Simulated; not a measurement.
## NMR crystallography of Ca4Al6O13 with an Al vacancy: given against relaxed positions

Start: a cell of Ca4Al6O13 (space group I-43m) built from a structure deposited in the COD, with all atoms left at the host's positions.

Space group I-4 (No. 82); a = 8.8600, c = 8.8600 Å.

```csv
site,Wyckoff,site symmetry,x,y,z
Ca,8g,1,0.8400,0.1600,0.1600
Al5,8g,1,0.5000,0.2500,0.0000
Al6,2d,-4..,0.5000,0.0000,0.2500
O10,2a,-4..,0.0000,0.0000,0.0000
O11,8g,1,0.9130,0.3650,0.3650
O13,8g,1,0.4130,0.1350,0.1350
O15,8g,1,0.6350,0.3650,0.0870
```

One atom of each set is listed; the run and its k-mesh use a cell of 22 atoms with edges of 7.67, 7.67, 7.67 Å.

All values are calculated (DFT, PBE, plane waves and PAW, scalar-relativistic, 420 eV cutoff, Γ-centred 3×3×3 k-points, Fermi–Dirac smearing 0.01 eV, cell charge -3), not measured.

The largest force at the start is 2.5 eV/Å. Relaxing the ions at fixed cell moves them by 2.420 Å at most (atom 2, Ca) and 1.089 Å rms.

```csv
site,moved (Å),first shell before,first shell after,V_zz before (10²¹ V/m²),η before
Ca,2.420,4 O at 2.46–2.65 Å,5 O at 2.20–2.65 Å,-4.87,0.33
Al5,0.188,4 O at 1.75 Å,4 O at 1.74–1.80 Å,-1.41,0.20
Al6,0.000,4 O at 1.75 Å,4 O at 1.81 Å,-0.43,0.00
O10,0.000,4 Ca at 2.46 Å,4 Ca at 2.49 Å,0.61,0.00
O11,0.724,1 Al at 1.75 Å,"1 Al at 1.74 Å, 2 Ca at 2.20–2.31 Å",2.37,0.44
O13,0.239,"2 Al at 1.75 Å, angle 127°","2 Al at 1.80–1.81 Å, angle 125°",2.47,0.57
O15,0.219,"2 Al at 1.75 Å, angle 127°","2 Al at 1.77–1.80 Å, 1 Ca at 2.27 Å",2.20,0.55
```

Task: How do the gradients change?

Result: 

```json
{"site": "Ca", "V_zz after": "-4.16", "η after": "0.63", "change of V_zz": "–"}
{"site": "Al5", "V_zz after": "-2.03", "η after": "0.84", "change of V_zz": "–"}
{"site": "Al6", "V_zz after": "-1.63", "η after": "0.00", "change of V_zz": "-1.20"}
{"site": "O10", "V_zz after": "-0.51", "η after": "0.00", "change of V_zz": "-1.12"}
{"site": "O11", "V_zz after": "3.64", "η after": "0.59", "change of V_zz": "–"}
{"site": "O13", "V_zz after": "4.23", "η after": "0.86", "change of V_zz": "+1.76"}
{"site": "O15", "V_zz after": "2.91", "η after": "0.56", "change of V_zz": "+0.71"}
```

The largest change of V_zz along a kept axis is on O13, from 2.47 to 4.23. The whole tensor moves most on Ca, by 4.85 along its most changed direction. Small gradients that grow severalfold: Al6 (-0.43 to -1.63). In per cent, |V_zz| changes by +32 to +71 on O (all sites that start above 0.5, bar those whose gradient vanishes or changes sign or whose main axis turns by over 40°). Where |V_zz| stays above 0.1 and the axes keep their order, η moves most on O13, from 0.57 to 0.86. V_zz changes sign on O10 (same axis). On Ca, O11, Al5 the largest principal value lies along another axis in the second run, so the two V_zz can't be compared directly.

The defect repeats with the cell of 22 atoms, so it feels its images: sites between two images don't show the values beside a lone defect, and zeros or small values of η there can come from the images' arrangement. Al, Ca and O carry a gradient in the pure host already, so the values there aren't the defect's effect alone. A uniform background compensates the cell's charge.
Before: The cell keeps the host's lattice, where the PBE pressure is -9 GPa (in a charged cell this depends on the convention for the mean potential). The neighbours have not yet relaxed around the defect (largest force 2.5 eV/Å), so a real crystal will differ.
After: The cell keeps the host's lattice, where the PBE pressure is -8 GPa (in a charged cell this depends on the convention for the mean potential).

Of two timed runs behind this (inputs of 22 atoms), the shorter took 37 s of wall time and the longer 7.8 min, on one thread of Arm Neoverse V1. Launch command: `dft run input.yaml --threads 1 --pin off --max-ram 2560MiB --backend cpu --events-out ev --progress --plain --runs-dir out`. The machines were shared, and the program was a development build.
